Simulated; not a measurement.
# HfGe2: the cost of one run

Program: an electronic-structure code. Level of theory: DFT, PBE, no spin polarisation, plane waves, PAW. These are calculated values, not measurements.

## (1) The system as given

It takes space group Cmcm (No. 63, orthorhombic). The conventional cell has a = 3.787 Å, b = 14.893 Å, c = 3.752 Å, α = 90.00°, β = 90.00°, γ = 90.00°. Around Hf (site symmetry m2m) lie 10 Ge at 2.76 to 3.10 Å. Around Ge (site symmetry m2m) lie 4 Ge at 2.67 Å and 4 Hf at 2.85 to 2.86 Å. Ge (site symmetry m2m) is surrounded by 2 Ge at 2.57 Å and 4 Hf at 2.76 Å.

Structure file:

```xyz
6
Lattice="3.7871 0.0000 0.0000 1.8936 -7.4464 0.0000 0.0000 0.0000 -3.7518" Properties=species:S:1:pos:R:3 pbc="T T T"
Hf    1.8936   -5.8677   -2.8138
Hf    3.7871   -1.5786   -0.9379
Ge    3.7871   -3.7232   -2.8138
Ge    1.8936   -3.7232   -0.9379
Ge    1.8936   -0.8787   -2.8138
Ge    3.7871   -6.5677   -0.9379
```

It starts from an earlier solution of the starting cell (checkpoint.read).

## (2) The walk to rest

input.yaml reads:

```yaml
crystal:
  lattice:
    - [3.787103, 0.0, 0.0]
    - [1.893552, -7.446362, 0.0]
    - [0.0, 0.0, -3.751767]
  atoms:
    - { symbol: Hf, position: [0.106, 0.788, 0.75] }
    - { symbol: Hf, position: [0.894, 0.212, 0.25] }
    - { symbol: Ge, position: [0.75, 0.5, 0.75] }
    - { symbol: Ge, position: [0.25, 0.5, 0.25] }
    - { symbol: Ge, position: [0.441, 0.118, 0.75] }
    - { symbol: Ge, position: [0.559, 0.882, 0.25] }
  symmetry: { tolerance: 0.0003 }
kpoints:
  mp_grid: { grid: [5, 5, 5], shift: [0, 0, 0] }
magnetization:
  spin_polarized: false
scf:
  occupations: { method: fermi_dirac }
  lower_state_search: "off"
hamiltonian:
  pseudopotentials: { kind: paw }
  xc: pbe
basis:
  ecutwfc: 420
  fft_grid_basis: typed
relax:
  max_steps: 80
  cell: { p_target: 0.0 }
output:
  forces: true
  stress: true
  eigenvalues: true
  bader: true
  populations: true
  elf: true
  write_potential: true
  volumetric_format: npy
  dos:
    e_range: [-12, 8]
    de: 0.05
    projected: { site_lists: { Ge: [Ge], Hf: [Hf] } }
  write_density: true
checkpoint:
  read: saved_state
```

Started as:

```sh
$ dft run input.yaml --threads 2 --pin off --max-ram 3584MiB --backend cpu --events-out ev --progress --plain --runs-dir out
```

**Question.** How long does this run take on 2 threads of Arm Neoverse V2, shared host, and how much memory does it need?

About 66 s, with a peak of 0.53 GiB.
